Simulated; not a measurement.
Runs of the program on ZrPbO3. It takes space group Pm-3m (No. 221, cubic). The conventional cell has a = 4.209 Å, b = 4.209 Å, c = 4.209 Å, α = 90.00°, β = 90.00°, γ = 90.00°. Around Pb (site symmetry m-3m) lie 12 O at 2.98 Å. Zr (site symmetry m-3m) is surrounded by 6 O at 2.10 Å. O (site symmetry 4/mmm) has 2 Zr at 2.10 Å as nearest neighbours. The cell is a database's computed one.

```tsv
task	potentials or basis	k mesh	cutoff (eV)	smearing	basis error allowed	gap on the mesh (eV)	pressure (GPa)	V0 of scaled cells (Å³/atom)	B0 (GPa)
single point	all-electron LAPW, scalar-relativistic	4 × 4 × 4	317	fermi-dirac 0.03 eV	0.002 eV/atom	2.19	-7.4	-	-
phonons	all-electron LAPW, scalar-relativistic	6 × 6 × 6	337	fermi-dirac 0.05 eV	0.002 eV/atom	2.19	-	-	-
dielectric tensor	all-electron PAW datasets made for the crystal	6 × 6 × 6	430	fixed	-	2.19	-	-	-
single point	all-electron LAPW, scalar-relativistic	6 × 6 × 6	343	fermi-dirac 0.05 eV	0.001 eV/atom	2.19	-7.4	-	-
equation of state	all-electron LAPW, scalar-relativistic	6 × 6 × 6	-	fermi-dirac 0.05 eV	0.002 eV/atom	-	-	14.20	(a)
equation of state	all-electron LAPW, scalar-relativistic	6 × 6 × 6	-	fermi-dirac 0.05 eV	0.001 eV/atom	-	-	14.20	170
```

Alike in all rows: level PBEsol; no spin polarisation; cell as given.

Estimate the missing entries.

(a) 169.

Caveats: spin-orbit coupling is left out, which as a rule narrows the gap of such compounds by several tenths of an eV (some runs); some modes are imaginary (some runs).

A k mesh can miss the band edges, and the runs leave out spin-orbit coupling on Pb, Zr.

Not every run made on this cell is shown here.

Cost: 6 timed runs behind this needed 9 s to 2.7 min of wall time each (median 49 s), on 4 threads of various Arm Neoverse and Intel Xeon processors. Among them: PBEsol single point (2 runs, 5 atoms), 9 to 12 s each; PBEsol equation of state (2 runs, 5 atoms), 55 to 76 s each; PBEsol phonon run, 2.7 min. This isn't a like-for-like benchmark. The hosts were shared, so the times are rough. The program was a development build.
